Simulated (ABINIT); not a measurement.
MoPt:

```
CELL_PARAMETERS angstrom
2.82147 0.00000 0.00000
-1.41074 2.44347 0.00000
0.00000 0.00000 4.52709
ATOMIC_POSITIONS crystal
Pt 0.33333 0.66667 0.50000
Mo 0.66667 0.33333 0.00000
```

The cell comes from a database or a generator and needn't be the stable form of this composition.

```yaml
Program: ABINIT 10.8.3 (patched build)
Task: relaxation of cell and atoms
Functional: LDA
Potentials_or_basis: JTH PAW PBE v2.0
Cutoff: 517 eV
k_mesh: 11 × 11 × 6
Occupations: fermi-dirac, width 0.05 eV
Spin: no spin polarisation
```

At the start: pressure -14.6 GPa; volume 15.61 Å³/atom.

Question: Where does the relaxation end?

Answer: Over 6 steps the energy falls by 39.0 meV/atom and the volume is 14.79 Å³/atom (-5.2 %); space group P-6m2 (No. 187, to 0.05 Å).

The path:
```csv
step,energy change (eV),largest force (eV/Å),pressure (GPa),volume (Å³)
1,0.0000,0.0000,-14.57,31.21
2,-0.0756,0.0000,-2.54,29.84
3,-0.0778,0.0000,0.24,29.57
4,-0.0779,0.0000,0.08,29.58
5,-0.0779,0.0000,-0.02,29.59
6,-0.0779,0.0000,0.00,29.59
```

Final structure:
```xyz
2
Lattice="2.7674 0.0000 0.0000 -1.3837 2.3966 0.0000 0.0000 0.0000 4.4610" Properties=species:S:1:pos:R:3 pbc="T T T"
Pt    0.0000    1.5977    2.2305
Mo    1.3837    0.7989    0.0000
```

Caveat: the PAW data sets were made with another functional, which shifts forces and pressure a little.

The LDA cell relaxation behind this (2 atoms in its input) took 2.9 min of wall time on one thread of Arm Neoverse V2. Command: `abinit run.abi > log 2>&1`. The host was shared, so the time is rough.
